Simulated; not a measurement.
# Migration of Co in Si, part 3 of 3

How high is the barrier in Si when interstitial Co hops to an equivalent place? Supercell of 32 sites; relaxed ends, then a climbing-image band.

DFT LDA, scalar-relativistic, plane waves, PAW. The steps go on from the part before.

### Step 10. The band, a jump of 2.33 Å

The first end is the relaxed cell above; the second is its image under a symmetry operation of the host.

Input file input.yaml:

```yaml
crystal:
  lattice:
    - [-5.4019422872, -5.4019422872, 5.4019422872]
    - [5.4019422872, -5.4019422872, -5.4019422872]
    - [5.4019422872, 5.4019422872, 5.4019422872]
  atoms:
    - { symbol: Si, position: [0.2492003339, 0.7503319407, 0.7503270326] }
    - { symbol: Si, position: [4.49219e-05, 0.7463171689, 2.80639e-05] }
    - { symbol: Si, position: [0.5012766567, 0.501246362, 0.7508927963] }
    - { symbol: Si, position: [0.2495054641, 0.4988789995, 1.94998e-05] }
    - { symbol: Si, position: [-2.0255e-06, 0.4987391304, 0.2495974929] }
    - { symbol: Si, position: [0.7505063519, 0.7505343245, 0.2493796148] }
    - { symbol: Si, position: [0.5012972955, 0.750887569, 0.5012687696] }
    - { symbol: Si, position: [4.19131e-05, 1.658e-06, 0.7463291675] }
    - { symbol: Si, position: [0.7505070253, 0.2493953109, 0.7505281917] }
    - { symbol: Si, position: [0.4987191379, 0.2495894954, -3.01952e-05] }
    - { symbol: Si, position: [0.25428126, 0.254272378, 0.2542796696] }
    - { symbol: Si, position: [-4.7608e-06, 0.2495825266, 0.4987234137] }
    - { symbol: Si, position: [0.7508341619, 0.5011314513, 0.5011312463] }
    - { symbol: Si, position: [0.7457924038, 1.26223e-05, 2.54476e-05] }
    - { symbol: Si, position: [0.4987358412, -2.79687e-05, 0.2496014691] }
    - { symbol: Si, position: [0.249495577, 2.28377e-05, 0.4988674077] }
    - { symbol: Si, position: [0.2500129176, 0.7500041431, 0.4999549479] }
    - { symbol: Si, position: [9.4984e-06, 0.7521721963, 0.7521787322] }
    - { symbol: Si, position: [0.5023811545, 0.5023316211, 0.5023487059] }
    - { symbol: Si, position: [0.250000602, 0.4999552545, 0.7499910126] }
    - { symbol: Si, position: [8.8023e-06, 0.4981644624, 0.0001418994] }
    - { symbol: Si, position: [0.7522747134, 0.752415158, 0.0001379193] }
    - { symbol: Si, position: [0.4999974254, 0.749998342, 0.2500044767] }
    - { symbol: Si, position: [-6.02e-07, 0.0001342615, 0.4981661276] }
    - { symbol: Si, position: [0.7499916408, 0.2499470837, 0.4999874912] }
    - { symbol: Si, position: [0.4999902599, 0.2499924194, 0.7499955233] }
    - { symbol: Si, position: [0.2477523525, 0.2478924205, 0.0001675912] }
    - { symbol: Si, position: [2.41245e-05, 0.247664765, 0.2476550709] }
    - { symbol: Si, position: [0.7499843832, 0.4999924473, 0.2499412538] }
    - { symbol: Si, position: [0.7522935642, 0.000173671, 0.75243855] }
    - { symbol: Si, position: [0.4976816149, -2.6995e-05, -2.36411e-05] }
    - { symbol: Si, position: [0.2477653296, 0.0001637926, 0.2478808819] }
    - { symbol: Co, position: [4.64135e-05, 0.0008667953, 0.0008975228], spin: 0.86 }
basis:
  ecutwfc: 420
  xc_grid: 2
kpoints:
  mp_grid: { grid: [2, 2, 2], shift: [0.5, 0.5, 0.5] }
hamiltonian:
  xc: lda
scf:
  occupations: { method: gaussian, width: 0.02 }
output:
  forces: true
magnetization:
  spin_polarized: true
neb:
  images: 5
  f_tol: 0.05
  max_iterations: 70
  order_check: false
  final_atoms:
    - { symbol: Si, position: [0.2499958569, 0.7499870824, 0.7500450521] }
    - { symbol: Si, position: [-0.0001637926, 0.7522346704, 0.0021191181] }
    - { symbol: Si, position: [0.4976683789, 0.4976188455, 0.7476512941] }
    - { symbol: Si, position: [0.250001658, 0.5000025746, -4.4767e-06] }
    - { symbol: Si, position: [2.6995e-05, 0.5023183851, 0.2500236411] }
    - { symbol: Si, position: [0.7521075795, 0.7522476475, 0.2498324088] }
    - { symbol: Si, position: [0.5000447455, 0.749999398, 0.5000089874] }
    - { symbol: Si, position: [-0.0001342615, 6.02e-07, 0.7518338724] }
    - { symbol: Si, position: [0.7500529163, 0.2500083592, 0.7500125088] }
    - { symbol: Si, position: [0.5000075527, 0.2500156168, 5.87462e-05] }
    - { symbol: Si, position: [0.247584842, 0.2477252866, 0.2498620807] }
    - { symbol: Si, position: [-0.000173671, 0.2477064358, 0.49756145] }
    - { symbol: Si, position: [0.7500075806, 0.5000097401, 0.5000044767] }
    - { symbol: Si, position: [0.752335235, -2.41245e-05, 0.0023449291] }
    - { symbol: Si, position: [0.5018355376, -8.8023e-06, 0.2498581006] }
    - { symbol: Si, position: [0.2478278037, -9.4984e-06, 0.4978212678] }
    - { symbol: Si, position: [0.2496680593, 0.7507996661, 0.4996729674] }
    - { symbol: Si, position: [-2.28377e-05, 0.750504423, 0.7511325923] }
    - { symbol: Si, position: [0.498753638, 0.4987233433, 0.4991072037] }
    - { symbol: Si, position: [0.249112431, 0.4987027045, 0.7487312304] }
    - { symbol: Si, position: [2.79687e-05, 0.5012641588, 0.0003985309] }
    - { symbol: Si, position: [0.745727622, 0.74571874, -0.0042796696] }
    - { symbol: Si, position: [0.5011210005, 0.7504945359, 0.2499805002] }
    - { symbol: Si, position: [-1.658e-06, -4.19131e-05, 0.5036708325] }
    - { symbol: Si, position: [0.7506046891, 0.2494929747, 0.4994718083] }
    - { symbol: Si, position: [0.4988685487, 0.2491658381, 0.7488687537] }
    - { symbol: Si, position: [0.2494656755, 0.2494936481, 0.0006203852] }
    - { symbol: Si, position: [-1.26223e-05, 0.2542075962, 0.2499745524] }
    - { symbol: Si, position: [0.7504105046, 0.5012808621, 0.2500301952] }
    - { symbol: Si, position: [0.7504174734, 4.7608e-06, 0.7512765863] }
    - { symbol: Si, position: [0.5012608696, 2.0255e-06, 0.0004025071] }
    - { symbol: Si, position: [0.2536828311, -4.49219e-05, 0.2499719361] }
    - { symbol: Co, position: [-0.0008667953, -4.64135e-05, 0.2491024772] }
```

Command:

```bash
dft run input.yaml --threads 8 --pin off --max-ram 20480MiB --backend cpu --events-out ev --progress --plain --runs-dir out
```

The log of the run (excerpt; [...] marks lines left out):

```text
Warning: neb: disabling space-group detection — the band's intermediate images generally break the endpoint symmetry, so no spatial operation reduces the k-mesh or symmetrises the density, except that a semilocal band can use its path's symmetry ahead of convergence; time reversal is [...]
Warning: RAYON_NUM_THREADS=8 ignored (pool sized by the plan → 8); use --threads N
[...]
Pseudopotentials: kind: paw
Pseudopotential: Si, paw, valence charge 4, recommended cutoff 420 eV (normal), Si.paw
Pseudopotential: Co, paw, valence charge 17, recommended cutoff 420 eV (normal), Co.paw
[...]
spin=Collinear: Resta preconditioning applied to the charge; magnetization (m = ρ↑ − ρ↓) channel mixes plain (no charge-response kernel on spin).
[...]
spin-set hold released at iteration 16 (site moments' squared step at or under half its running peak, from the soft ceiling on): the magnetisation degrees of freedom join the quasi-Newton model from the next iteration; the mixer history was flushed
[...]
SCF iter  21: F=—  HF=-24538.343874 eV  |F-HF|=—  |Δ(HF+E_count)|=   8.26e-6  Δρ=2.80e-6 (↑2.11e-6 ↓2.80e-6)  dr2=1.42e-8  dr2_m=3.39e-8  M=1.000 μB ∫|m|=1.235 μB  β_m=0.52  ethr=5.10e-10  ⟨swp⟩=3.0  Hψ=1371  notcnv=0  defer=214
[...]
```

### Step 11. The output, continued: climbing-image band for the jump of Co by 2.33 Å

The log, continued (excerpt; [...] marks lines left out):

```text
SCF iter  22: F=-24538.343874 eV  HF=-24538.343874 eV  |F-HF|=1.11e-9  |Δ(HF+E_count)|=   1.96e-8  Δρ=1.46e-6 (↑1.12e-6 ↓1.46e-6)  dr2=5.80e-9  dr2_m=8.08e-9  M=1.000 μB ∫|m|=1.235 μB  β_m=0.76  ethr=9.82e-12  ⟨swp⟩=1.2  Hψ=2097  notcnv=0
[...]
    - { symbol: Si, position: [0.7494828705336578, 0.49878563712719526, 0.2500626235390357] }
    - { symbol: Si, position: [0.7487301763296392, 3.431834560604181e-5, 0.7459691808850236] }
    - { symbol: Si, position: [0.500041806395003, 7.52701966694469e-5, 0.0006129256308622655] }
    - { symbol: Si, position: [0.25345148960850195, 0.00011264717598152732, 0.25636692999662464] }
    - { symbol: Co, position: [-0.00012567752081085043, 0.00012569013712297045, 0.1250000039922249] }
```

Wall time 3.5 min (8 threads of Intel Xeon 6975P-C (Granite Rapids), shared host); peak memory 5.5 GiB.

### Step 12. What the band shows

Images 0 and 6 are the ends. Energies count from image 0; the path length is the program's own measure over all atoms.

| image | path (Å) | energy (eV) | Co33 x y z (Å) | band force (eV/Å) |
| --- | --- | --- | --- | --- |
| 0 | 0.000 | 0.0000 | 0.01 0.00 0.00 | - |
| 1 | 0.408 | 0.1093 | 0.23 0.22 0.22 | 0.009 |
| 2 | 0.816 | 0.2192 | 0.46 0.45 0.45 | 0.012 |
| 3* | 1.224 | 0.2541 | 0.68 0.68 0.67 | 0.008 |
| 4 | 1.632 | 0.2192 | 0.90 0.90 0.90 | 0.012 |
| 5 | 2.040 | 0.1093 | 1.13 1.13 1.12 | 0.009 |
| 6 | 2.448 | 0.0000 | 1.35 1.35 1.34 | - |

The star marks the climbing image.

image, energy (eV) and a bar:
```
        0      0.000 
        1      0.109 #############
        2      0.219 ##########################
        3      0.254 ##############################
        4      0.219 ##########################
        5      0.109 #############
        6      0.000
```

How the highest energy settled:

| iteration | highest image above image 0 (eV) | largest band force (eV/Å) |
| --- | --- | --- |
| 1 | 0.4449 | 0.919 |
| 2 | 0.2858 | 0.429 |
| 3 | 0.2544 | 0.054 |
| 4 | 0.2541 | 0.012 |

Positions (Å) of images 0, 3, 6:

```xyz
33
Lattice="-5.402 -5.402 5.402 5.402 -5.402 -5.402 5.402 5.402 5.402" Properties=species:S:1:pos:R:3 pbc="T T T" image=0 dE=0.0000
Si    6.760   -1.346    1.346
Si    4.031   -4.032   -4.031
Si    4.056   -1.359    4.056
Si    1.347   -4.043   -1.347
Si    4.042   -1.346   -1.346
Si    1.347   -6.761    1.347
Si    4.056   -4.056    1.360
Si    4.031    4.031    4.032
Si    1.347   -1.347    6.761
Si   -1.346   -4.042    1.346
Si    1.374   -1.374    1.374
Si    4.042    1.346    1.346
Si    1.358   -4.056    4.056
Si   -4.029   -4.029    4.029
Si   -1.346   -1.346    4.043
Si    1.347    1.347    4.042
Si    5.402   -2.701    0.000
Si    8.126    0.000    0.000
Si    2.713   -2.714    2.714
Si    5.402    0.000    2.701
Si    2.692   -2.690   -2.690
Si    0.002   -8.128    0.000
Si    2.701   -5.402    0.000
Si    2.692    2.690    2.690
Si    0.000   -2.701    5.402
Si    2.701    0.000    5.402
Si    0.002   -2.677    0.000
Si    2.676    0.000    0.000
Si    0.000   -5.402    2.701
Si    0.002    0.000    8.128
Si   -2.689   -2.688    2.688
Si    0.002    0.000    2.677
Co    0.009    0.000    0.000
33
Lattice="-5.402 -5.402 5.402 5.402 -5.402 -5.402 5.402 5.402 5.402" Properties=species:S:1:pos:R:3 pbc="T T T" image=3 dE=0.2541
Si    6.743   -1.355    1.354
Si    3.999   -4.067   -4.068
Si    4.049   -1.354    4.048
Si    1.355   -4.061   -1.355
Si    4.048   -1.353   -1.354
Si    1.366   -6.724    1.365
Si    4.047   -4.048    1.340
Si    4.054    4.054    4.054
Si    1.355   -1.355    6.743
Si   -1.355   -4.061    1.354
Si    1.335   -1.404    1.335
Si    4.080    1.366    1.365
Si    1.341   -4.048    4.047
Si   -4.067   -4.066    3.998
Si   -1.353   -1.353    4.048
Si    1.366    1.366    4.079
Si    5.398   -2.696    0.009
Si    8.075   -0.015   -0.015
Si    2.705   -2.698    2.704
Si    5.412   -0.004    2.705
Si    2.705   -2.698   -2.698
Si    0.016   -8.049    0.015
Si    2.706   -5.392   -0.004
Si    2.699    2.698    2.698
Si    0.010   -2.696    5.398
Si    2.706   -0.004    5.411
Si   -0.015   -2.729   -0.015
Si    2.755    0.015    0.016
Si   -0.003   -5.392    2.705
Si   -0.015   -0.015    8.074
Si   -2.697   -2.698    2.704
Si    0.016    0.015    2.753
Co    0.677    0.675    0.674
33
Lattice="-5.402 -5.402 5.402 5.402 -5.402 -5.402 5.402 5.402 5.402" Properties=species:S:1:pos:R:3 pbc="T T T" image=6 dE=0.0000
Si    6.753   -1.350    1.351
Si    4.076   -4.051   -4.053
Si    4.039   -1.338    4.039
Si    1.350   -4.052   -1.351
Si    4.064   -1.363   -1.363
Si    1.350   -6.777    1.349
Si    4.051   -4.052    1.351
Si    4.062    4.062    4.061
Si    1.350   -1.351    6.753
Si   -1.350   -4.051    1.351
Si    1.350   -1.326    1.349
Si    4.027    1.351    1.349
Si    1.351   -4.052    4.051
Si   -4.052   -4.051    4.077
Si   -1.361   -1.361    4.061
Si    1.350    1.351    4.028
Si    5.406   -2.705   -0.008
Si    8.112    0.004    0.003
Si    2.696   -2.692    2.696
Si    5.393    0.005    2.696
Si    2.710   -2.706   -2.705
Si   -0.023   -8.080   -0.023
Si    2.697   -5.411    0.003
Si    2.721    2.721    2.721
Si   -0.009   -2.704    5.405
Si    2.696    0.005    5.394
Si    0.004   -2.692    0.003
Si    2.724   -0.023   -0.023
Si    0.005   -5.411    2.696
Si    0.005    0.005    8.112
Si   -2.706   -2.706    2.710
Si   -0.020   -0.020    2.721
Co    1.350    1.351    1.341
```

### Step 13. What came out

What follows sums up all 3 parts. Changes of volume or cell count from the first structure of part 1.

| quantity | value |
| --- | --- |
| relaxed cell (conventional) | a = 5.402 Å, b = 5.402 Å, c = 5.402 Å, α = 90.00°, β = 90.00°, γ = 90.00° |
| space group (0.01 Å) | Fd-3m (No. 227) |
| volume | 19.70 Å³/atom |
| barrier forwards | 0.254 eV |
| barrier backwards | 0.254 eV |
| second end relative to first | 0.000 eV |
| highest image | 3 of 0 to 6, climbing |
| band iterations | 4 |
| neighbours of Co at the start; at the top | 2 Si at 2.37 Å, 2 Si at 2.38 Å, 1 Si at 2.67 Å, 4 Si at 2.68 Å, 1 Si at 2.69 Å; 6 Si at 2.28 Å |
| step 4, run with ecutrho_ratio 8, mp_grid.grid [6, 6, 6], chi_scale 0.3 (against step 3) | +10.9 meV/atom; the gap on the mesh goes from 0.49 to 0.57 eV |
| step 6, run with xc scan0x (against step 5) | refused |

In words: The relaxed volume is 2.3 % smaller than at the start. The top lies 0.25 eV above the first end, or 10 kT at room temperature; with a typical attempt rate of 10^13 per second that is roughly 10^9 events a second. The ends differ by 1 meV at most. The input switches the test of curvatures off, so the top was not shown to be a first-order saddle. The small cell leaves errors of about a tenth of an eV.

These are semilocal Kohn-Sham gaps, which aren't the measured quantity. Such gaps usually fall short of the measured ones.
